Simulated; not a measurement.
## A plane-wave run on YGe2Ru2

The input, for the program (plane waves, PAW):

```yaml
crystal:
  lattice:
    - [0.0, 4.233425, 0.0]
    - [4.233425, 0.0, 0.0]
    - [2.116712, 2.116712, -4.928308]
  atoms:
    - { symbol: "Y", position: [0.0, 0.0, 0.0] }
    - { symbol: Ru, position: [0.75, 0.25, 0.5] }
    - { symbol: Ru, position: [0.25, 0.75, 0.5] }
    - { symbol: Ge, position: [0.371, 0.371, 0.258] }
    - { symbol: Ge, position: [0.629, 0.629, 0.742] }
  symmetry: { tolerance: 0.0003 }
kpoints:
  mp_grid: { grid: [9, 9, 9], shift: [0, 0, 0] }
  band_path:
    path:
      - [0.0, 0.0, 0.0]
      - [0.5, 0.5, 0.5]
      - [0.5, 0.5, 0.25]
      - [0.0, 0.5, 0.0]
      - [0.0, 0.0, 0.0]
      - [0.0, 0.0, -0.5]
      - [0.0, 0.40776451, -0.29611775]
      - [0.0, 0.59223549, 0.29611775]
      - [0.0, 0.0, 0.0]
      - [0.5, 0.5, 0.5]
      - [0.40776451, 0.59223549, 0.5]
    npoints: 6
magnetization:
  spin_polarized: false
scf:
  occupations: { method: fermi_dirac }
  lower_state_search: "off"
  max_iter: 200
hamiltonian:
  pseudopotentials: { kind: paw }
  xc: pbe
basis:
  ecutwfc: 420
  fft_grid_basis: typed
output:
  forces: true
  stress: true
  eigenvalues: true
  bader: true
  populations: true
  elf: true
  write_potential: true
  volumetric_format: npy
  dos:
    e_range: [-12, 8]
    de: 0.05
    projected: { site_lists: { Ge: [Ge], Ru: [Ru], "Y": ["Y"] } }
checkpoint:
  read: saved_state
```

The run starts from an earlier solution of this cell. 

Parts of the output:

```
Pseudopotentials: kind: paw
Pseudopotential: Y, paw, valence charge 11, recommended cutoff 420 eV (normal), Y.paw
Pseudopotential: Ru, paw, valence charge 16, recommended cutoff 420 eV (normal), Ru.paw
Pseudopotential: Ge, paw, valence charge 14, recommended cutoff 420 eV (normal), Ge.paw
Functional definition: PBE
  exchange = pbe_x(kappa = kappa, mu = beta*pi^2/3)
  correlation = pbe_c(beta = beta)
Crystal: 5 atoms, lattice volume = 88.325 Å³
Basis set: ecut = 420 eV, 1713 PW (Γ), exchange–correlation on 60×60×80 points (8 copies of the dense FFT grid, shifted against one another)
Bands: 43, of which v1, the nominal top of the filled ones, is band 36 counted from 1 (35 counted from 0)
Symmetry: 16 space group operations
Space group: I4/mmm (ITA 139), of the structure as read, at distance tolerance 1.3e-3 Å
k-points: 75 of 729
Initial density: read from a saved state, or passed on in memory by an earlier SCF of this step, an earlier step, the calling program or the single point that the run made first
Functional: x = pbe(κ = 0.804, μ = 0.2195), c = pbe(β = 0.0667)
SCF iter   1: F=—  Δρ=9.54e-4  dr2=6.44e-4
SCF iter   2: F=—  Δρ=4.80e-4  dr2=1.82e-4
SCF iter   3: F=—  Δρ=1.11e-4  dr2=1.43e-5
SCF iter   4: F=—  Δρ=5.26e-5  dr2=2.13e-6
SCF iter   5: F=—  Δρ=2.25e-5  dr2=2.43e-7
SCF iter   6: F=-24199.2259 eV  Δρ=4.09e-6  dr2=1.27e-8
Free energy (F): -24199.2259 eV
Harris-Foulkes:  -24199.2259 eV  (|F-HF|=3.71e-9)
Internal energy: -24199.1356 eV  (E = F + TS)
E sigma→0 (E₀):  -24199.1808 eV
Entropy (-TS):   -0.0903 eV (-18.050 meV/atom)
Fermi energy:    15.2760 eV
--- Forces (eV/Å), atoms counted from 1 ---
  atom   1  Y      0.0000     0.0000     0.0000
  atom   2  Ru     0.0000     0.0000     0.0000
  atom   3  Ru     0.0000     0.0000     0.0000
  atom   4  Ge     0.0000     0.0000     0.0037
  atom   5  Ge     0.0000     0.0000    -0.0037
--- Stress (GPa, compression-positive) ---
        2.3084       0.0000       0.0000
        0.0000       2.3084       0.0000
        0.0000       0.0000       2.3890
  P = ⅓ Tr σ = 2.3352 GPa (23.352 kbar)
```

Origin: a database entry at a rescaled volume.

The run behind this (5 atoms in its input) needed 48 s (wall time) on one thread (processor not recorded). The program was a development build.
